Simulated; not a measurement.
**B2W: computed properties**

Theory: DFT PBE, scalar-relativistic, plane waves, PAW.

Plane waves to 420 eV, a k mesh through Γ of 18×18×12 on the computed 3-atom cell and Gaussian smearing (0.10 eV); no spin polarisation.

The structure is relaxed at this level of theory with its symmetry kept. Whether it is the stable form of this composition wasn't checked.

```cif
data_structure
_symmetry_space_group_name_H-M 'P6/mmm'
_symmetry_Int_Tables_number 191
_cell_length_a 3.0199
_cell_length_b 3.0199
_cell_length_c 3.3659
_cell_angle_alpha 90.000
_cell_angle_beta 90.000
_cell_angle_gamma 120.000
_cell_volume 26.58
loop_
_atom_site_label
_atom_site_type_symbol
_atom_site_symmetry_multiplicity
_atom_site_Wyckoff_symbol
_atom_site_fract_x
_atom_site_fract_y
_atom_site_fract_z
_atom_site_occupancy
B1 B 2 d 0.33333 0.66667 0.50000 1
W1 W 1 a 0.00000 0.00000 0.00000 1
```

```
Space group                                                       : P6/mmm (No. 191)
Volume per atom                                                   : 8.86 Å³
Formation energy from the elements' standard states (uncorrected) : -0.081 eV/atom
Kohn–Sham band gap                                                : none (metal)
Density of states at the Fermi level                              : 1.38 states/eV per cell
Löwdin character within 0.5 eV of the Fermi level                 : W 5d 73 %, B 2p 20 %
Bader charges (e)                                                 : B (2 in the cell) -0.55, W (1 in the cell) 1.09
```

Spin-orbit coupling is left out, which matters for the bands of heavy elements.

Cost: 1 run of about 0.75 core-minutes, on Arm Neoverse V1 (shared hosts).